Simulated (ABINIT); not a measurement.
Here is an ABINIT 10.8.3 (patched build) calculation.

File run.abi:

```
# Datasets
ndtset 2

# Pseudopotentials
pp_dirpath "./"
pseudos "Ca.GGA_PBE-JTH.xml"

# Structure
acell 3.8506459596 3.8506459596 3.8506459596 Angstrom
rprim
     0.0000000000     0.7071067812     0.7071067812
     0.7071067812     0.0000000000     0.7071067812
     0.7071067812     0.7071067812     0.0000000000
ntypat 1
znucl 20
natom 1
typat 1
chkprim 0
chksymtnons 0
tolsym 1.0e-6
xred
            0.0            0.0            0.0

# Plane-wave basis
ecut 19.0
pawecutdg 38.0
ecutsm 0.5

# Exchange and correlation
ixc -116133

# SCF cycle
nstep 80

# Output
iomode 3
prteig 0
prtebands 0
prtwf 0

# Dataset 1: electrons
kptopt1 1
ngkpt1 6 6 6
nshiftk1 1
shiftk1 0.0 0.0 0.0
nband1 9
occopt1 6
tsmear1 0.00367493
tolvrs1 1.0e-10
prtden1 1

# Dataset 2: positron in the electrons' density
positron2 1
ixcpositron2 11
getden2 1
kptopt2 0
nkpt2 1
kpt2 0.0 0.0 0.0
nband2 1
occopt2 2
occ2 1.0
posocc2 1.0
toldfe2 1.0e-7
nline2 10
nnsclo2 2
optforces2 0
optstress2 0
prtden2 0
```

Potentials or basis: JTH PAW PBE v2.0.

The run is started by

```bash
$ abinit run.abi > log 2>&1
```

Predict the positron lifetime, core in the independent-particle model.

277 ps.

What does it give for the positron lifetime?

277 ps.

Predict the band gap on the k mesh.

none (metal or under the smearing width).

Caveat: the PAW basis is incomplete for the positron.

The ABINIT run behind this took 5.1 s of wall time on one thread of Arm Neoverse V2. The host was shared with other jobs.
